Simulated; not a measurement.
## Calculated coordination and ²H quadrupole coupling for BaH₂

Cell: an entry of the Crystallography Open Database (COD), ions relaxed with PBE at fixed cell.

```cif
data_BaH2
_symmetry_space_group_name_H-M 'Pnma'
_symmetry_Int_Tables_number 62
_cell_length_a 6.7920
_cell_length_b 4.1680
_cell_length_c 7.8580
_cell_angle_alpha 90.000
_cell_angle_beta 90.000
_cell_angle_gamma 90.000
loop_
_atom_site_label
_atom_site_type_symbol
_atom_site_symmetry_multiplicity
_atom_site_Wyckoff_symbol
_atom_site_fract_x
_atom_site_fract_y
_atom_site_fract_z
Ba Ba 4 c 0.2606 0.2500 0.8882
H5 H 4 c 0.0279 0.2500 0.1812
H9 H 4 c 0.6459 0.2500 0.9282
```

One atom of each set is listed.

Method: Kohn–Sham DFT, PBE, plane waves and PAW, scalar-relativistic, 420 eV cutoff, Γ-centred 4×7×4 k-points, Fermi–Dirac smearing 0.02 eV.

Q(²H) = 2.858 mb.

(1) Rank these H sites by |C_Q|, smallest first.
A. H9: 4 Ba at 2.60–2.64 Å
B. H5: 5 Ba at 2.79–3.01 Å

Results:

(1) B (0.002 MHz, η = 0.38), A (0.004 MHz, η = 0.56).

Without spin–orbit coupling (the program notes it for Ba) the gradients can shift by some per cent, and by up to a factor of two, as the program warns.

A run of the calculation behind this (12 atoms in its input) took 2 min of wall time on one thread of Arm Neoverse N1. Command: `dft run input.yaml --threads 1 --pin off --max-ram 2560MiB --backend cpu --events-out ev --progress --plain --runs-dir out`. The host was shared, so the time is rough. The program was a development build.
